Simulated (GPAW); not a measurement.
CuAu:

```
CELL_PARAMETERS angstrom
2.81075 0.00000 0.00000
0.00000 2.81075 0.00000
0.00000 0.00000 3.68500
ATOMIC_POSITIONS crystal
Au 0.00000 0.00000 0.00000
Cu 0.50000 0.50000 0.50000
```

| Item | Value |
| --- | --- |
| Program | GPAW 26.7.0 |
| Task | relaxation of cell and atoms |
| Functional | PBEsol |
| Dispersion | D3(BJ)+ATM |
| Potentials or basis | PAW data sets generated in the run's folder for this functional |
| Cutoff | 600 eV |
| Basis | pw |
| k mesh | 9 × 9 × 7 |
| Occupations | fermi-dirac, width 0.05 eV |
| Spin | no spin polarisation |

At the start: pressure -5.9 GPa; volume 14.56 Å³/atom.

Question: Where does the relaxation end?

Answer: Over 8 steps the energy falls by 9.6 meV/atom and the volume is 14.06 Å³/atom (-3.4 %); space group P4/mmm (No. 123, to 0.05 Å).

The path:
```tsv
step	energy change (eV)	largest force (eV/Å)	pressure (GPa)	volume (Å³)
1	0.0000	0.0000	-5.94	29.11
2	-0.0103	0.0000	-4.07	28.78
3	-0.0183	0.0000	0.31	28.08
4	-0.0185	0.0000	0.03	28.12
5	-0.0186	0.0000	-0.19	28.15
6	-0.0189	0.0000	-0.38	28.18
7	-0.0191	0.0000	-0.28	28.16
8	-0.0191	0.0000	-0.08	28.12
```

Final structure:
```
Au Cu
1.0
     2.79120    0.00000    0.00000
     0.00000    2.79120    0.00000
     0.00000    0.00000    3.60987
Au Cu
1 1
Direct
  0.00000 0.00000 0.00000
  0.50000 0.50000 0.50000
```

Caveat: with these Cu and Au data sets, volumes or pressures lay over 1.5 % or 2 GPa off other programs in two to four cells of ten; the real-space grid changes only in steps as the cell moves; pairwise dispersion overbinds metals, which lowers pressure and volume.

Cost: the GPAW run behind this (2 atoms in its input) needed 2.7 min (wall time) on one thread of Arm Neoverse V1. The host was shared with other jobs, which can slow a run.
